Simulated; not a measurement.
# NiH: further runs on the relaxed cell, part 2 of 2

Aim: for NiH, compute bands, density of states and charges, compare with the cell as listed and fit an equation of state.

DFT PBE, scalar-relativistic, plane waves, PAW. The steps go on from the part before.

## Step 8: Point at V/V0 = 0.91

input.yaml reads:

```yaml
crystal:
  lattice:
    - [0.0, 1.803399539, 1.803399539]
    - [1.803399539, 0.0, 1.803399539]
    - [1.803399539, 1.803399539, 0.0]
  atoms:
    - { symbol: Ni, position: [0.0, 0.0, 0.0] }
    - { symbol: H, position: [0.5, 0.5, 0.5] }
basis:
  ecutwfc: 420
kpoints:
  mp_grid: { grid: [20, 20, 20] }
hamiltonian:
  xc: pbe
scf:
  occupations: { method: gaussian, width: 0.1 }
output:
  forces: true
  stress: true
  eigenvalues: true
```

The run is started by

```
$ dft run input.yaml --threads 1 --pin off --max-ram 2560MiB --backend cpu --events-out ev --progress --plain --runs-dir out
```

Output, cut to the lines that bear on the results:

```text
[...]
SCF converged after 6 iterations
Free energy (F): -5855.582241 eV
[...]
E sigma→0 (E₀):  -5855.580883 eV
Entropy (-TS):   -0.002716 eV (-1.358 meV/atom)
Fermi energy:    18.765959 eV
[...]
--- Forces (eV/Å), atoms counted from 1 ---
  atom   1  Ni    -0.00000000     0.00000000    -0.00000000
  atom   2  H      0.00000000    -0.00000000    -0.00000000
[...]
--- Stress (GPa, compression-positive) ---
       23.173843      -0.000000       0.000000
       -0.000000      23.173843       0.000000
       -0.000000       0.000000      23.173843
  P = ⅓ Tr σ = 23.1738 GPa (231.738 kbar)
--- Band table (eV; the first three rows and the last of 256) ---
  k-point 0: bands = ["-84.4627", "-44.7925", "-44.7925", "-44.7925", "5.5948", "16.4847", "16.4847", "16.4847", "17.4405", "17.4405", "34.2666", "40.2803", "40.7328", "40.7328"]
[...]
```

Run time: 5.8 s. Hardware: 1 thread of an x86-64 CPU, shared host; peak memory 0.35 GiB.

## Step 9: Point at V/V0 = 1.10

Changes to input.yaml since step 8:

```diff
@@ -2,5 +2,5 @@
   lattice:
-    - [0.0, 1.803399539, 1.803399539]
-    - [1.803399539, 0.0, 1.803399539]
-    - [1.803399539, 1.803399539, 0.0]
+    - [0.0, 1.9210664404, 1.9210664404]
+    - [1.9210664404, 0.0, 1.9210664404]
+    - [1.9210664404, 1.9210664404, 0.0]
   atoms:
```

The run is started by

```
$ dft run input.yaml --threads 1 --pin off --max-ram 2560MiB --backend cpu --events-out ev --progress --plain --runs-dir out
```

Output, cut to the lines that bear on the results:

```text
Warning: RAYON_NUM_THREADS=1 ignored (pool sized by the plan → 1); use --threads N
[...]
Pseudopotentials: kind: paw
Pseudopotential: Ni, paw, valence charge 18, recommended cutoff 420 eV (normal), Ni.paw
Pseudopotential: H, paw, valence charge 1, recommended cutoff 420 eV (normal), H.paw
Functional definition: PBE
[...]
Crystal: 2 atoms, lattice volume = 14.179 Å³
Basis set: ecut = 420 eV, 283 PW (Γ), exchange–correlation on 40×40×40 points (8 copies of the dense FFT grid, shifted against one another)
Bands: 14, of which v1, the nominal top of the filled ones, is band 10 counted from 1 (9 counted from 0)
Symmetry: 48 space group operations
Space group: Fm-3m (ITA 225), of the structure as read, at distance tolerance 2.4e-5 Å
k-points: 256 of 8000
[...]
SCF iter   1: F=—  HF=-5855.593124 eV  |F-HF|=—  |Δ(HF+E_count)|=         —  Δρ=8.12e-3  dr2=5.55e-3  ethr=1.77e-3  ⟨swp⟩=4.9  Hψ=17376  notcnv=0
[...]
SCF iter   6: F=-5855.592913 eV  HF=-5855.592913 eV  |F-HF|=2.51e-10  |Δ(HF+E_count)|=   2.74e-8  Δρ=1.66e-6  dr2=2.14e-10  ethr=5.26e-10  ⟨swp⟩=5.2  Hψ=14158  notcnv=0
[...]
SCF converged after 6 iterations
Free energy (F): -5855.592913 eV
[...]
E sigma→0 (E₀):  -5855.590850 eV
Entropy (-TS):   -0.004126 eV (-2.063 meV/atom)
Fermi energy:    14.702908 eV
[...]
--- Forces (eV/Å), atoms counted from 1 ---
  atom   1  Ni    -0.00000000     0.00000000    -0.00000000
  atom   2  H      0.00000000    -0.00000000    -0.00000000
[...]
--- Stress (GPa, compression-positive) ---
      -15.148618       0.000000      -0.000000
       -0.000000     -15.148618      -0.000000
        0.000000      -0.000000     -15.148618
  P = ⅓ Tr σ = -15.1486 GPa (-151.486 kbar)
--- Band table (eV; the first three rows and the last of 256) ---
  k-point 0: bands = ["-88.1414", "-48.5135", "-48.5135", "-48.5135", "3.3291", "12.9849", "12.9849", "12.9849", "13.6877", "13.6877", "28.0239", "34.4897", "34.4897", "34.4897"]
[...]
```

Run time: 5.9 s. Hardware: 1 thread of an x86-64 CPU, shared host; peak memory 0.35 GiB.

## Step 10: Point at V/V0 = 0.88

Changes to input.yaml since step 9:

```diff
@@ -2,5 +2,5 @@
   lattice:
-    - [0.0, 1.9210664404, 1.9210664404]
-    - [1.9210664404, 0.0, 1.9210664404]
-    - [1.9210664404, 1.9210664404, 0.0]
+    - [0.0, 1.7833601077, 1.7833601077]
+    - [1.7833601077, 0.0, 1.7833601077]
+    - [1.7833601077, 1.7833601077, 0.0]
   atoms:
```

The run is started by

```
$ dft run input.yaml --threads 1 --pin off --max-ram 2560MiB --backend cpu --events-out ev --progress --plain --runs-dir out
```

Output, cut to the lines that bear on the results:

```text
Warning: RAYON_NUM_THREADS=1 ignored (pool sized by the plan → 1); use --threads N
[...]
Pseudopotentials: kind: paw
Pseudopotential: Ni, paw, valence charge 18, recommended cutoff 420 eV (normal), Ni.paw
Pseudopotential: H, paw, valence charge 1, recommended cutoff 420 eV (normal), H.paw
Functional definition: PBE
[...]
Crystal: 2 atoms, lattice volume = 11.344 Å³
Basis set: ecut = 420 eV, 229 PW (Γ), exchange–correlation on 36×36×36 points (8 copies of the dense FFT grid, shifted against one another)
Bands: 14, of which v1, the nominal top of the filled ones, is band 10 counted from 1 (9 counted from 0)
Symmetry: 48 space group operations
Space group: Fm-3m (ITA 225), of the structure as read, at distance tolerance 2.2e-5 Å
k-points: 256 of 8000
[...]
SCF iter   1: F=—  HF=-5855.513302 eV  |F-HF|=—  |Δ(HF+E_count)|=         —  Δρ=2.66e-3  dr2=4.92e-4  ethr=1.77e-3  ⟨swp⟩=5.0  Hψ=18164  notcnv=0
[...]
SCF iter   6: F=-5855.513779 eV  HF=-5855.513779 eV  |F-HF|=5.94e-9  |Δ(HF+E_count)|=   2.23e-8  Δρ=9.70e-6  dr2=5.06e-9  ethr=3.81e-10  ⟨swp⟩=3.8  Hψ=13563  notcnv=0
[...]
SCF converged after 6 iterations
Free energy (F): -5855.513779 eV
[...]
E sigma→0 (E₀):  -5855.512521 eV
Entropy (-TS):   -0.002517 eV (-1.258 meV/atom)
Fermi energy:    19.567234 eV
[...]
--- Forces (eV/Å), atoms counted from 1 ---
  atom   1  Ni    -0.00000000     0.00000000     0.00000000
  atom   2  H      0.00000000    -0.00000000    -0.00000000
[...]
--- Stress (GPa, compression-positive) ---
       33.858080      -0.000000       0.000000
       -0.000000      33.858080       0.000000
        0.000000       0.000000      33.858080
  P = ⅓ Tr σ = 33.8581 GPa (338.581 kbar)
--- Band table (eV; the first three rows and the last of 256) ---
  k-point 0: bands = ["-83.7412", "-44.0600", "-44.0600", "-44.0600", "6.0540", "17.1687", "17.1687", "17.1687", "18.1772", "18.1772", "35.4728", "41.2998", "41.9362", "41.9362"]
[...]
```

Wall time 5.5 s (1 thread of an x86-64 CPU, shared host); peak memory 0.34 GiB.

## Step 11: Fit of the equation of state

```csv
volume (Å³/atom),energy above the lowest point (meV/atom),pressure (GPa),gap on the mesh (eV)
5.672,72.6,33.86,0.00
5.865,38.4,23.17,0.00
6.058,16.1,14.15,0.00
6.252,3.8,6.51,0.00
6.445,0.0,0.05,0.00
6.639,3.4,-5.43,0.00
6.832,12.9,-10.06,0.00
7.090,33.4,-15.15,0.00
```

## Step 12: What came out

What follows sums up all 2 parts.

| quantity | value |
| --- | --- |
| gap | none (metal) |
| states at the Fermi level | 0.79 per eV per cell |
| Bader charges | Ni +0.22, H -0.22 e |
| listed cell | 5.4 meV/atom above the relaxed cell, 7.8 GPa, gap none (metal) |
| equilibrium volume of the fit | 6.45 Å³/atom |
| bulk modulus | 198 GPa |
| its pressure derivative | 4.5 |

There is no gap at this level. Of the projected weight within 0.25 eV of the Fermi level, the largest part is Ni 3d (88 %). Bader charges reach 0.2 e, so charge transfer in this metal is small. The listed cell costs 5.4 meV/atom and carries a pressure of 7.8 GPa at this level. The fit puts the minimum at 6.45 Å³/atom with B = 198 GPa and B' = 4.5. The final runs have no spin polarisation, so no magnetic state was tried and one may lie lower.
